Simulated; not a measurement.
MoSe$_{2}$ (space group R3m) relaxed with several functionals (plane waves to 420 eV, scalar-relativistic PAW, no spin-orbit coupling, symmetry kept). The database cell has 20.22 Å³/atom; its temperature or method isn't stated, so the comparison with it is no error of the functional. No moments.

```tsv
functional	conventional cell	V (Å³/atom)	against the database cell (%)	gap on mesh (eV)	largest moment (μB)
PBE+D3(BJ)	a = 3.283 Å, b = 3.283 Å, c = 18.991 Å, α = 90.00°, β = 90.00°, γ = 120.00°	19.69	-2.6	0.80	0.00
PBEsol	a = 3.272 Å, b = 3.272 Å, c = 19.695 Å, α = 90.00°, β = 90.00°, γ = 120.00°	20.29	0.3	0.95	0.00
```

This form isn't the usual stable structure of the compound.

Time and hardware: of two of the runs behind this, the shorter needed 42 s of wall time and the longer 5.1 min, on one thread of Arm Neoverse V1 or Arm Neoverse V2. Shared hosts; development build.
